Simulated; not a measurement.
RbCl: where the heat goes in a short trajectory

Level of theory: DFT PBE, scalar-relativistic, plane waves, PAW. Cutoff 420 eV, shifted (0.5, 0.5, 0.5 steps) 2×2×2 k-points, Fermi–Dirac smearing of 0.22 eV. The mesh is coarse. No spin polarisation.

16 atoms start on the lattice sites below (V = 617.7 Å³, 1.10 times the source cell's; static pressure -0.36 GPa, largest force component 0.00 eV/Å) with velocities drawn for 2600 K; Langevin thermostat aiming at the same temperature, at which the real crystal may have melted, fixed cell, 53 steps of 6 fs.

```
Rb Cl
1.0
    -6.75937    6.75937    0.00000
    -6.75937    0.00000    6.75937
     0.00000    6.75937    6.75937
Rb Cl
8 8
Cartesian
  0.0000 0.0000 0.0000
  -3.3797 3.3797 0.0000
  -3.3797 0.0000 3.3797
  0.0000 3.3797 3.3797
  -6.7594 3.3797 3.3797
  -3.3797 6.7594 3.3797
  -3.3797 3.3797 6.7594
  -6.7594 6.7594 6.7594
  -10.1391 10.1391 10.1391
  -6.7594 6.7594 10.1391
  -6.7594 10.1391 6.7594
  -10.1391 6.7594 6.7594
  -3.3797 6.7594 6.7594
  -6.7594 3.3797 6.7594
  -6.7594 6.7594 3.3797
  -3.3797 3.3797 3.3797
```

| t (fs) | T (K) | kinetic energy (meV/atom) | potential energy over the first frame (meV/atom) | P with the kinetic part (GPa) |
| --- | --- | --- | --- | --- |
| 0.0 | 2438 | 315.1 | 0.0 | 0.52 |
| 18.0 | 2792 | 360.9 | 34.3 | 1.15 |
| 36.0 | 1891 | 244.4 | 182.8 | 2.69 |
| 54.0 | 1403 | 181.3 | 303.9 | 3.89 |
| 72.0 | 1762 | 227.7 | 275.8 | 3.60 |
| 90.0 | 1640 | 211.9 | 226.6 | 2.79 |
| 108.0 | 2292 | 296.3 | 191.5 | 2.47 |
| 126.0 | 2421 | 312.9 | 204.1 | 2.68 |
| 144.0 | 1757 | 227.2 | 244.7 | 3.07 |
| 162.0 | 2270 | 293.5 | 226.7 | 3.28 |
| 180.0 | 2200 | 284.4 | 197.8 | 2.96 |
| 198.0 | 1953 | 252.5 | 203.3 | 2.79 |
| 216.0 | 1758 | 227.2 | 225.4 | 2.85 |
| 234.0 | 1474 | 190.5 | 261.0 | 3.05 |
| 252.0 | 2038 | 263.5 | 255.0 | 3.07 |
| 270.0 | 2039 | 263.6 | 235.8 | 2.67 |
| 288.0 | 2213 | 286.1 | 224.4 | 2.50 |
| 306.0 | 1952 | 252.3 | 210.6 | 2.14 |

T counts 3N degrees of freedom. Means over every step of the second half, not only the rows shown: T = 1994 K, kinetic energy 257.8 meV/atom, potential energy 225.1 meV/atom, P = 2.76 GPa.

Task: Does the potential energy follow equipartition for harmonic vibrations?

Result: In a harmonic crystal each vibration holds as much potential as kinetic energy on average; T is counted on all 3N degrees of freedom here, and the thermostat also drives the centre of mass, which has no potential energy, so the share is (N − 1)/N of the kinetic energy, 241.6 meV/atom. The run has 225.1, a ratio of 0.93. That is near one, as for a crystal vibrating about its sites. The time step adds a little: a Verlet scheme lowers a mode's mean kinetic energy against its potential energy by the factor 1 − (ωΔt)²/4. So short a run gives a rough mean. T is still well under the temperature that the thermostat aims for.

Task: Split the rise of pressure into the kinetic part and the rest. Can a thermal Grüneisen parameter be estimated?

Result: The program counts the kinetic part as N k_B T/V = 0.71 GPa. The pressure lies 3.12 GPa over the static one in all, so the forces add 2.40 GPa. For a harmonic mode with ω ∝ V^(−γ) and an amplitude that scales with the cell, the forces add (2γ − 2/3)U/V, which needs no equipartition; when U equals the kinetic energy K, this and the kinetic part 2K/(3V) sum to the Mie–Grüneisen γE_th/V. With U = N × 225.1 meV, γ = 1/3 + V ΔP_forces/(2U) = 1.62, for harmonic vibrations a mean over the modes weighted by their potential energy, for uniform scaling of the cell (in a layered or otherwise anisotropic crystal this differs from γ under hydrostatic pressure). Most solids fall between 1 and 3, and tetrahedral, framework and layered ones often lower; anharmonic motion and pressure swings in a cell of 16 atoms make this value uncertain by tenths or more.

Wall-clock times with 16 atoms in the input: PBE single point, 2.1 s; PBE dynamics run, 2 min. They ran on 4 threads (processor not recorded). Launch command: `dft run input.yaml --threads 4 --pin off --max-ram 5120MiB --backend cpu --events-out ev --progress --plain --runs-dir out`. Each time covers all that its run computed. The program was a development build.
